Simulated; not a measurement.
LaH₃O₃: 139La NMR of the central transition

Cell: a Materials Project structure (computed, not necessarily an observed phase), taken as it stands.

```cif
data_LaH3O3
_symmetry_space_group_name_H-M 'P6_3'
_symmetry_Int_Tables_number 173
_cell_length_a 6.5145
_cell_length_b 6.5145
_cell_length_c 3.8346
_cell_angle_alpha 90.000
_cell_angle_beta 90.000
_cell_angle_gamma 120.000
loop_
_atom_site_label
_atom_site_type_symbol
_atom_site_symmetry_multiplicity
_atom_site_Wyckoff_symbol
_atom_site_fract_x
_atom_site_fract_y
_atom_site_fract_z
La La 2 b 0.3333 0.6667 0.3166
H H 6 c 0.8678 0.7249 0.3495
O O 6 c 0.9195 0.6115 0.3062
```

One atom of each set is listed.

Computed with an electronic-structure code: DFT, r2SCAN, plane waves and PAW, scalar-relativistic, 500 eV cutoff, Γ-centred 4×4×6 k-points, Fermi–Dirac smearing 0.02 eV.

139La has I = 7/2 and Q = 206.0 mb (Pyykkö 2018); at 21.1 T its Larmor frequency is ν₀ = 127.9 MHz (from the bare nuclear moment; shielding lowers the observed one by a per cent or two). Only the quadrupole interaction is simulated: positions count from each site's isotropic chemical shift, and shift anisotropy, dipolar and J coupling are left out.

Task: Simulate the second-order pattern (static powder, Gaussian broadening 1 kHz) of site La (9 O at 2.54–2.62 Å).

Result: The calculation gives C_Q = -19.7 MHz and η = 0.00, so ν_Q = 1.41 MHz and the centre of gravity lies at -60.6 ppm (-7.75 kHz).

offset (kHz), height and a bar:
```
   -28.09          0 
   -26.14         91 ###########################
   -24.19        100 ##############################
   -22.24         64 ###################
   -20.29         52 ################
   -18.34         46 ##############
   -16.38         41 ############
   -14.43         39 ############
   -12.48         37 ###########
   -10.53         36 ###########
    -8.58         34 ##########
    -6.63         34 ##########
    -4.68         33 ##########
    -2.73         33 ##########
    -0.77         33 ##########
     1.18         26 ########
     3.13         27 ########
     5.08         29 #########
     7.03         32 ##########
     8.98         37 ###########
    10.93         45 ##############
    12.88         71 #####################
    14.84         64 ###################
    16.79          0
```

An axis of threefold or higher order runs through La, so V_zz lies along it and η is zero.

Without spin–orbit coupling (the program notes it for La) the gradients can shift by some per cent, and by up to a factor of two, as the program warns.

Hardware: 1 thread of Arm Neoverse V1 (aarch64; 8 cores open to the job, memory cap 2.5 GiB, no GPU), a shared host with a load of 0.7 a core. Wall time 37 s, CPU time 37 s, peak memory 0.68 GiB.
